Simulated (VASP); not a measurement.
# Hubbard U by linear response: bare step run self-consistently

The bare response needs the density frozen (ICHARG = 11). If the density relaxes, both steps give the same screened response.

Each of these inputs has this fault, where another one for the same material works. The last column compares the two results.

| Material | Functional | What happens |
|---|---|---|
| Ir, Fm-3m (no. 225) | PBE+U | U 0.00 in place of 1.40 eV |
| NiO, Fm-3m (no. 225) | PBE+U | U 0.00 in place of 5.05 eV |
| TiPt₃, Pm-3m (no. 221) | PBEsol+U | U 0.00 in place of 6.22 eV |
| TiAl₃, I4/mmm (no. 139) | PBE+U | U 0.00 in place of 6.03 eV |
| Al₂Pt, Fm-3m (no. 225) | PBE+U | U 0.00 in place of 1.35 eV |

The input for Ir that works:

INCAR.step1:
```
  ALGO = Normal
  AMIX = 0.2
  AMIX_MAG = 0.8
  BMIX = 1E-4
  BMIX_MAG = 1E-4
  EDIFF = 1E-6
  ENCUT = 430
  GGA = PE
  ISMEAR = 1
  ISPIN = 2
  LASPH = T
  LCHARG = T
  LMAXMIX = 4
  LORBIT = 11
  LREAL = F
  LWAVE = T
  MAGMOM = 0 0 0 0 0 0 0 0
  NELM = 200
  PREC = Accurate
  SIGMA = 0.1
```

INCAR.step2, as INCAR.step1 but for:
```
- LCHARG = T
- LWAVE = T
+ ICHARG = 11
+ ISTART = 1
+ LCHARG = F
+ LDAU = T
+ LDAUJ = -0.2 0
+ LDAUL = 2 -1
+ LDAUPRINT = 1
+ LDAUTYPE = 3
+ LDAUU = -0.2 0
+ LWAVE = F
```

INCAR.step3, as INCAR.step2 but for:
```
- ICHARG = 11
+ ICHARG = 1
```

INCAR.step4, as INCAR.step3 but for:
```
- ICHARG = 1
- LDAUJ = -0.2 0
- LDAUU = -0.2 0
+ ICHARG = 11
+ LDAUJ = 0.2 0
+ LDAUU = 0.2 0
```

INCAR.step5, as INCAR.step4 but for:
```
- ICHARG = 11
+ ICHARG = 1
```

KPOINTS:
```
Automatic mesh
0
Gamma
  5 5 5
  0 0 0
```

POSCAR:
```
Ir
1.0
    0.0000000000      3.8312000000      3.8312000000
    3.8312000000      0.0000000000      3.8312000000
    3.8312000000      3.8312000000      0.0000000000
Ir Ir
1 7
Direct
    0.0000000000      0.0000000000      0.0000000000
    0.0000000000      0.0000000000      0.5000000000
    0.0000000000      0.5000000000      0.0000000000
    0.0000000000      0.5000000000      0.5000000000
    0.5000000000      0.0000000000      0.0000000000
    0.5000000000      0.0000000000      0.5000000000
    0.5000000000      0.5000000000      0.0000000000
    0.5000000000      0.5000000000      0.5000000000
```

Commands (each step's output is kept before the next begins):
```
cat potpaw_PBE.64/Ir/POTCAR potpaw_PBE.64/Ir/POTCAR > POTCAR
cp INCAR.step1 INCAR
mpirun -np 4 vasp_std > vasp.out
cp CHGCAR CHGCAR.0
cp WAVECAR WAVECAR.0
cp INCAR.step2 INCAR
mpirun -np 4 vasp_std > vasp.out
cp CHGCAR.0 CHGCAR
cp WAVECAR.0 WAVECAR
cp INCAR.step3 INCAR
mpirun -np 4 vasp_std > vasp.out
cp CHGCAR.0 CHGCAR
cp WAVECAR.0 WAVECAR
cp INCAR.step4 INCAR
mpirun -np 4 vasp_std > vasp.out
cp CHGCAR.0 CHGCAR
cp WAVECAR.0 WAVECAR
cp INCAR.step5 INCAR
mpirun -np 4 vasp_std > vasp.out
```

Changes against the working input:
```
(steps 2 and 4)
- ICHARG = 11
+ ICHARG = 1
```

The working inputs serve as the yardstick here. Their own meshes and cutoffs needn't be converged.

Timing: 15 timed runs behind this (inputs of 4 to 32 atoms) took 66 s to 3.9 h of wall time each (median 14 min), on 4 to 8 MPI ranks of various AMD EPYC and Intel Xeon processors. Of these: PBE relaxation (4 runs, 4 to 32 atoms), 54 min to 3.9 h each on 4 to 8 MPI ranks; PBEsol relaxation (32 atoms), 3.7 h on 4 MPI ranks. Each time covers all that its run computed. The hosts were shared with other jobs.
